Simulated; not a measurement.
TiPbO3 (distorted cell), a check of forces and pressure against finite differences

Computed with an electronic-structure code through its Python package.

Interactive session:
```pycon
>>> import dft as az
>>> import numpy as np
>>> XC = 'pbe'
>>> BETA = 0.6
>>> CUTOFF = 540
>>> KMESH = (3, 3, 3)
>>> TOLERANCE = 1e-09
>>> VECTORS = np.array([
...     [3.95048, 0.01522, -0.02433],
...     [0.01522, 3.90914, -0.02079],
...     [-0.02433, -0.02079, 4.00277],
... ])
>>> SITES = [
...     ('Ti', (0.50418, 0.50275, 0.49473)),
...     ('Pb', (0.00658, 0.00099, 0.9946)),
...     ('O', (0.00452, 0.49226, 0.49865)),
...     ('O', (0.49288, 0.99524, 0.49245)),
...     ('O', (0.49145, 0.50029, 0.00114)),
... ]
>>> def crystal_on(cell):
...     crystal = az.Crystal(lattice=az.Lattice.of(cell))
...     for symbol, position in SITES:
...         crystal = crystal.atom(symbol, position)
...     return crystal
...
>>> def solve(crystal):
...     return (
...         crystal.calculation()
...         .functional(XC)
...         .occupations(az.OccupationsMethod.FIXED)
...         .mixing('anderson', ndim=6, beta=BETA)
...         .basis(CUTOFF, xc_grid=2)
...         .kpoints(*KMESH)
...         .scf(tolerance=TOLERANCE)
...         .forces()
...         .stress()
...         .run(threads=1)
...     ).report
...
>>> centre = solve(crystal_on(VECTORS))
DeckWarning: output.stress: scf.convergence.dr2_threshold = 1e-9 eV is looser than the 5e-10 eV advised for a printed stress (1e-10 eV for each atom of the cell: 5). What an SCF threshold leaves in a stress goes as its square root, and in the free energy as the threshold itself, and one threshold admits the most on a small cell: of the crystals measured, under no hybrid functional and no lock of [...]
>>> start = crystal_on(VECTORS)
>>> # move one atom both ways along a Cartesian axis
>>> print(f'force on atom 1 along z: analytic {centre["forces_ev_ang"][1][2]:.4f} eV/A')
force on atom 1 along z: analytic 0.0111 eV/A
>>> for h in (0.005, 0.02):
...     shift = np.eye(3)[2] * h @ np.linalg.inv(VECTORS)
...     plus, minus = (solve(start.move(1, to=np.array(SITES[1][1]) + sign * shift))['lagrangian_ev'] for sign in (1, -1))
...     print(f'  step {h} A: numerical {-(plus - minus) / (2 * h):.4f} eV/A')
...
  step 0.005 A: numerical 0.0111 eV/A
  step 0.02 A: numerical 0.0111 eV/A
>>> # P = -dF/dV; the difference feels the change of the plane-wave count with the cell
>>> volume = abs(np.linalg.det(VECTORS))
>>> larger, smaller = (solve(crystal_on(VECTORS * (1 + sign * 0.005) ** (1 / 3)))['lagrangian_ev'] for sign in (1, -1))
>>> numerical = -(larger - smaller) / (0.01 * volume) * 160.21766
>>> print(f'pressure: analytic {np.trace(centre["stress_gpa"]) / 3:.3f}, numerical {numerical:.3f} GPa')
pressure: analytic 2.090, numerical 2.093 GPa
```

These settings explore the input space; cutoff and mesh may be short of convergence. Spin is left out of this run. The k-point mesh is coarse, and energy and stress weren't tested for convergence. Of the deposited cell: it was measured well above room temperature. Pressure is positive in compression. Spin-orbit coupling, which matters for elements this heavy, is left out. The cell is a database structure, distorted on purpose. Warnings are shown shortened and without file and line. The central difference errs as the square of the step, so the shorter step is the fairer test; what remains comes from the finite grid and the SCF threshold. Run time: 24 s on 1 thread of Arm Neoverse V1, with other jobs on the host, peak memory 0.4 GiB.
